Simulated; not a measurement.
**Fe3Ge (P6_3/mmc): equation of state**

One table from this session's results is given with a row withheld; the runs are named, their logs left out.

Program: an electronic-structure code. Level of theory: DFT PBE, scalar-relativistic, plane waves, PAW. These are calculated values, not measurements.

Spin polarisation is switched off on purpose; where the compound carries moments, volume, stiffness and gap are then not the real material's.

## The structure to begin with

The structure is hexagonal, space group P6_3/mmc (No. 194). The conventional cell has a = 5.070 Å, b = 5.070 Å, c = 4.016 Å, α = 90.00°, β = 90.00°, γ = 120.00°. Around Fe (site symmetry mm2) lie 8 Fe at 2.48 to 2.55 Å and 4 Ge at 2.49 to 2.54 Å. Ge (site symmetry -6m2) is surrounded by 12 Fe at 2.49 to 2.54 Å.

As a file:

```xyz
8
Lattice="5.0704 0.0000 0.0000 -2.5352 4.3911 0.0000 0.0000 0.0000 4.0157" Properties=species:S:1:pos:R:3 pbc="T T T"
Fe    2.5352    2.9358    1.0039
Fe   -1.2749    3.6635    3.0118
Fe    1.2603    0.7276    1.0039
Fe    0.0000    1.4553    3.0118
Fe    3.8101    0.7276    1.0039
Fe    1.2749    3.6635    3.0118
Ge    0.0000    2.9274    1.0039
Ge    2.5352    1.4637    3.0118
```

An earlier run at PBE left this cell at 11.176 Å³/atom and 0.00 GPa (8×8×8 mesh).

Volume factors to run: 0.980, 1.020, 0.960, 1.040.

The first run:

The input, input.yaml:

```yaml
crystal:
  lattice:
    - [5.0363783854, 0.0, 0.0]
    - [-2.5181891927, 4.3616316249, 0.0]
    - [0.0, 0.0, 3.9887279043]
  atoms:
    - { symbol: Fe, position: [0.834292985, 0.66858597, 0.25] }
    - { symbol: Fe, position: [0.165707015, 0.834292985, 0.75] }
    - { symbol: Fe, position: [0.33141403, 0.165707015, 0.25] }
    - { symbol: Fe, position: [0.165707015, 0.33141403, 0.75] }
    - { symbol: Fe, position: [0.834292985, 0.165707015, 0.25] }
    - { symbol: Fe, position: [0.66858597, 0.834292985, 0.75] }
    - { symbol: Ge, position: [0.3333333333, 0.6666666667, 0.25] }
    - { symbol: Ge, position: [0.6666666667, 0.3333333333, 0.75] }
basis:
  ecutwfc: 420
  ecutrho_ratio: 4
kpoints:
  mp_grid: { grid: [8, 8, 8] }
hamiltonian:
  xc: pbe
scf:
  occupations: { method: gaussian, width: 0.05 }
output:
  forces: true
  stress: true
  eigenvalues: true
relax:
  f_tol: 0.01
  max_steps: 40
  cell: { stress_tol: 0.1, fix: [volume] }
```

On the command line:

```
$ dft run input.yaml --threads 2 --pin off --max-ram 5120MiB --backend cpu --events-out ev --progress --plain --runs-dir out
```

Among the steps run: At 0.980 of the relaxed volume; Scaling the volume by 1.020; At 0.960 of the relaxed volume; At 1.040 of the relaxed volume.

One of the session's tables, all rows but one given; the rest of the session is left out.

It belongs to the step «Energy and pressure against volume». 

| volume (Å³/atom) | energy (meV/atom) | pressure (GPa) |
| --- | --- | --- |
| 10.729 | 14.14 | 10.60 |
| 10.952 | 3.38 | 5.00 |
| 11.176 | 0.00 | 0.00 |
| 11.400 | ? | ? |
| 11.623 | 12.32 | -8.45 |

Q: Estimate the row for volume (Å³/atom) = 11.400 from the others.

Worked estimate for «energy (meV/atom)». A straight line through the neighbours (11.176, 0.00) and (11.623, 12.32) gives 0.00 + (12.32 − 0.00) × (11.400 − 11.176) / (11.623 − 11.176) = 6.17; a parabola fitted to 3 rows on both sides gives 3.00.

As computed: energy (meV/atom): 3.22; pressure (GPa): -4.46. In «energy (meV/atom)» the line misses by +2.95 and the parabola by -0.22.

Run times: 5 of the runs behind this (inputs of 8 atoms) took 21 to 59 s of wall time each (median 24 s), on 2 threads of Intel Xeon 6975P-C (Granite Rapids). The hosts were shared with other jobs. The program was a development build.
